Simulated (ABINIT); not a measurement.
Runs of ABINIT 10.8.3 (patched build) on ZrSiS. It takes space group P4/nmm (No. 129, tetragonal). Conventional cell: a = 3.544 Å, b = 3.544 Å, c = 8.055 Å, α = 90.00°, β = 90.00°, γ = 90.00°. Around Zr (site symmetry 4mm) lie 5 S at 2.65 to 2.82 Å and 4 Si at 2.82 Å. Around S (site symmetry 4mm) lie 5 Zr at 2.65 to 2.82 Å. Around Si (site symmetry -4m2) lie 4 Si at 2.51 Å and 4 Zr at 2.82 Å. 

| level | potentials or basis | k mesh | mesh quality | gap on the mesh (eV) | pressure (GPa) | largest force (eV/Å) |
| --- | --- | --- | --- | --- | --- | --- |
| PBEsol | JTH PAW PBE v2.0 | 5 × 5 × 2 | coarse | none | -2.4 | 0.25 |
| LDA | JTH PAW LDA v2.0 | 3 × 3 × 2 | coarse | - | (b) | 0.56 |
| PBEsol | JTH PAW PBE v2.0 | 3 × 3 × 2 | coarse | - | (a) | 0.57 |
| LDA | JTH PAW LDA v2.0 | 6 × 6 × 3 | not flagged | 0.23 | -5.1 | 0.24 |
| PBEsol | JTH PAW PBE v2.0 | 6 × 6 × 3 | not flagged | 0.23 | -2.5 | 0.25 |
| LDA | JTH PAW LDA v2.0 | 5 × 5 × 2 | coarse | none | -5.1 | 0.24 |

Alike in all rows: task single point; no spin polarisation; cell as given; cutoff (eV) 544; smearing fermi-dirac 0.05 eV.

Fill in the values left out.

(a) -1.4; (b) -4.0.

Caveats: some runs use coarse meshes; the PAW data sets were made with another functional, which shifts forces and pressure a little (some runs); an odd mesh through Γ misses points on the zone boundary, where band edges often lie (some runs).

A k mesh can miss the band edges, and the runs leave out spin-orbit coupling on Zr.

A gap of «none» marks a metal or a gap under the smearing width.

Runs at the PBE level aren't shown here.

Wall-clock times with 6 atoms in the input: LDA single point (3 runs), 41 s to 2.2 min each; PBEsol single point (3 runs), 92 s to 5.5 min each. They ran on one thread of Arm Neoverse N1. Launch command: `abinit run.abi > log 2>&1`. The times give a sense of scale, and aren't a controlled comparison. The hosts were shared with other jobs.
